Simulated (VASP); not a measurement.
The system is TiCl3.

```
Ti Cl
1.0
     3.06050    1.76698    5.83333
    -3.06050    1.76698    5.83333
     0.00000   -3.53396    5.83333
Ti Cl
2 6
Cartesian
  0.0000 0.0000 5.8327
  0.0000 0.0000 11.6672
  -1.0204 1.7670 7.2158
  -1.0201 -1.7672 7.2158
  2.0404 0.0002 7.2158
  1.0204 -1.7670 10.2842
  1.0201 1.7672 10.2842
  -2.0404 -0.0002 10.2842
```

```yaml
Program: VASP 6.6.1
Task: relaxation of cell and atoms
Functional: PBE
Dispersion: D3(BJ)
Potentials_or_basis: VASP PAW PBE potentials, release 64 (Ti_sv, Cl)
Cutoff: 600 eV
k_mesh: 5 × 5 × 5
Occupations: fermi-dirac, width 0.05 eV
Spin: collinear spin, antiferromagnetic start
Starting_moments: "[1.0, -1.0, 0.0, 0.0, 0.0, 0.0, 0.0, 0.0] μB"
```

At the start: pressure -3.2 GPa; volume 23.66 Å³/atom.

Question: Where does the relaxation end?

Answer: Over 10 steps the energy falls by 22.0 meV/atom and the volume is 22.65 Å³/atom (-4.3 %); space group R-3 (No. 148, to 0.05 Å); moment 0.00 μB per cell.

Step by step:
```csv
step,energy change (eV),largest force (eV/Å),pressure (GPa),volume (Å³)
1,0.0000,0.5420,-3.24,189.27
2,-0.1169,0.3732,1.72,176.47
3,-0.1375,0.2087,0.20,179.88
4,-0.1581,0.1416,0.14,179.70
5,-0.1717,0.0510,0.04,179.36
6,-0.1718,0.0526,0.04,179.37
7,-0.1730,0.0397,0.08,179.56
8,-0.1751,0.0230,0.16,180.12
9,-0.1753,0.0330,0.21,180.33
10,-0.1757,0.0075,-0.06,181.19
```

Final structure:
```
Ti Cl
1.0
     2.98532    1.72357    5.86908
    -2.98532    1.72357    5.86908
     0.00000   -3.44715    5.86908
Ti Cl
2 6
Cartesian
  0.0000 0.0000 5.8699
  0.0000 0.0000 11.7374
  -0.9402 1.7247 7.2711
  -1.0235 -1.6765 7.2711
  1.9637 -0.0481 7.2711
  0.9402 -1.7247 10.3361
  1.0235 1.6765 10.3361
  -1.9637 0.0481 10.3361
```

Caveat: pairwise dispersion overbinds metals, which lowers pressure and volume.

Time and hardware: the PBE+D3(BJ) cell relaxation behind this (8 atoms in its input) took 28 min on one MPI rank of Intel Xeon 6975P-C (Granite Rapids). Launch command: `mpirun -np 1 vasp_std > vasp.out`. The host was shared with other jobs, which can slow a run.
